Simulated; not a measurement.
**Structures of Cu₃Sn: which is lowest?**

Plane-wave DFT with scalar-relativistic PAW potentials, cutoff 420 eV, Γ-centred meshes chosen by cell and gap, Gaussian smearing with energies taken to zero width. Every cell was relaxed (cell and atoms) in a run of its own, within the symmetry of its start. Functional: PBEsol.

Relaxed structures (starts from databases or built by putting these elements on another compound's sites):
A. Pmmn, 8 atoms in the computed cell, a = 4.237 Å, b = 5.444 Å, c = 4.798 Å; sites (symmetry × multiplicity) Cu m.. × 4 + mm2 × 2, Sn mm2 × 2; start: database
B. Fm-3m, 4 atoms in the computed cell, a = 6.052 Å; sites (symmetry × multiplicity) Cu -43m × 8 + m-3m × 4, Sn m-3m × 4; start: database
C. P6_3/mmc, 8 atoms in the computed cell, a = 5.454 Å, c = 4.292 Å; sites (symmetry × multiplicity) Cu mm2 × 6, Sn -6m2 × 2; start: database

Rank them by energy. Could pressure change the order?

| structure | group | E − E(lowest) (meV/atom) | V (Å³/atom) | gap on mesh (eV) |
| --- | --- | --- | --- | --- |
| C | P6_3/mmc | 0.0 | 13.82 | 0.00 |
| A | Pmmn | 2.9 | 13.84 | 0.00 |
| B | Fm-3m | 66 | 13.85 | 0.00 |

C and A are level within the 5 meV/atom that separate runs leave open. The two lowest differ in volume by under 3 %, too little for a first-order estimate of what pressure does to that pair (other pairs aren't weighed here). Other structures may lie lower than all of these, and vibrations aren't counted.

Timing: 3 timed runs behind this (PBEsol cell relaxation; inputs of 4 to 8 atoms) took 49 to 71 s of wall time each, on 1 to 4 threads of various AMD EPYC, Arm Neoverse and Intel Xeon processors. Launch command of the longest: `dft run input.yaml --threads 2 --pin off --max-ram 5120MiB --backend cpu --events-out ev --progress --plain --runs-dir out`. The hosts were shared with other jobs. The program was a development build.
